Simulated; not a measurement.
# GeO2: single points about a listed cell

Method: DFT PBEsol, scalar-relativistic, plane waves, PAW.

### 1 The system as given

The structure is tetragonal, space group P4_2/mnm (No. 136). The conventional cell has a = 4.395 Å, b = 4.395 Å, c = 2.860 Å, α = 90.00°, β = 90.00°, γ = 90.00°. Around Ge (site symmetry mmm) lie 6 O at 1.87 to 1.91 Å. O (site symmetry m2m) is surrounded by 3 Ge at 1.87 to 1.91 Å.

Coordinates:

```cif
data_structure
_symmetry_space_group_name_H-M 'P 1'
_symmetry_Int_Tables_number 1
_cell_length_a 4.3950
_cell_length_b 4.3950
_cell_length_c 2.8600
_cell_angle_alpha 90.000
_cell_angle_beta 90.000
_cell_angle_gamma 90.000
_cell_volume 55.24
loop_
_atom_site_label
_atom_site_type_symbol
_atom_site_fract_x
_atom_site_fract_y
_atom_site_fract_z
_atom_site_occupancy
Ge1 Ge 0.00000 0.00000 0.00000 1
Ge2 Ge 0.50000 0.50000 0.50000 1
O1 O 0.30700 0.30700 0.00000 1
O2 O 0.19300 0.80700 0.50000 1
O3 O 0.69300 0.69300 0.00000 1
O4 O 0.80700 0.19300 0.50000 1
```

The structure comes from the Crystallography Open Database.

(A quick probe on a coarse mesh, which set the mesh and smearing, is not shown.)

### 3 The listed cell as it stands

Input file input.yaml:

```yaml
crystal:
  lattice:
    - [4.395, 0.0, 0.0]
    - [0.0, 4.395, 0.0]
    - [0.0, 0.0, 2.86]
  atoms:
    - { symbol: Ge, position: [0.0, 0.0, 0.0] }
    - { symbol: Ge, position: [0.5, 0.5, 0.5] }
    - { symbol: O, position: [0.307, 0.307, 0.0] }
    - { symbol: O, position: [0.193, 0.807, 0.5] }
    - { symbol: O, position: [0.693, 0.693, 0.0] }
    - { symbol: O, position: [0.807, 0.193, 0.5] }
basis:
  ecutwfc: 420
kpoints:
  mp_grid: { grid: [6, 6, 10] }
hamiltonian:
  xc: pbesol
scf:
  occupations: { method: gaussian, width: 0.02 }
output:
  forces: true
  stress: true
  eigenvalues: true
  populations: true
```

Run with:

```
$ dft run input.yaml --threads 2 --pin off --max-ram 6144MiB --backend cpu --events-out ev --progress --plain --runs-dir out
```

**Question.** How long does this run take on 2 threads of Intel Xeon Platinum 8488C (Sapphire Rapids), shared host, and how much memory does it need?

About 2.4 s, with a peak of 0.44 GiB.
